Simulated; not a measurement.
## Ni: checking an input

The cell (1 atom) is Ni as a measured crystal structure (space group Fm-3m). Source: COD entry 9013024; it may be a high-temperature, high-pressure or metastable form.

These are results of an electronic-structure code, DFT, PBE, PAW, plane waves, scalar-relativistic, not measurements.

```yaml
crystal:
  lattice:
    - [0.0, 1.762, 1.762]
    - [1.762, 0.0, 1.762]
    - [1.762, 1.762, 0.0]
  atoms:
    - { symbol: Ni, position: [0.0, 0.0, 0.0], spin: 2.0 }
magnetization:
  spin_polarized: true
hamiltonian:
  xc: pbe
  pseudopotentials: { kind: paw }
basis:
  ecutwfc: 420
kpoints:
  mp_grid: { grid: [11, 11, 11] }
scf:
  occupations: { method: fixed }
  lower_state_search: "off"
  max_iter: 70
output:
  forces: true
  stress: true
```

A small moment in a metal is sensitive to the mesh and the smearing. With one magnetic atom in the cell its copies can only be parallel; orders in a larger cell may lie lower. Only one magnetic start was run, with no search, so the state need not be the lowest.

Command:
```sh
dft run input.yaml --threads 2 --pin off --max-ram 5120MiB --backend cpu --events-out ev --progress --plain --runs-dir out
```

Machine: 2 threads of Intel(R) Xeon(R) Platinum 8259CL CPU @ 2.50GHz (Skylake/Cascade Lake) (shared host).

**Question.** Does the program run this input?

**Answer.** No, it refuses it: inconsistent input (scf.occupations.method, magnetization): a σ = 0 step fill (method: fixed, or a smearing width below the step floor) with no hard lock on the total moment puts the same N_el/2 bands in each spin channel, which gives a total moment of zero, but the starting moments sum to +2.0000 μB; make the starting moments (crystal.atoms[].spin / magnetization.per_species / magnetization.initial_magnetization) sum to zero, or set magnetization.spin_locking.lock_magnetization: hard with an even integer magnetization.initial_magnetization, or use a smearing method with a finite width, such as fermi_dirac

**Question.** What has to change?

**Answer.** The setting at fault is “fixed occupations”: with Fermi–Dirac smearing of 0.05 eV and the automatic number of bands the same cell converges in 10 iterations, spin-polarised, site moments Ni1 0.62 μB, total 0.58 μB per cell, no gap on the k-mesh. Changes that cure it: Fermi–Dirac smearing of 0.1 eV (10 iterations, free energy shifted by -20.9 meV/atom, zero-width estimate shifted by -0.9 meV/atom, pressure -0.8 GPa against -1.2).
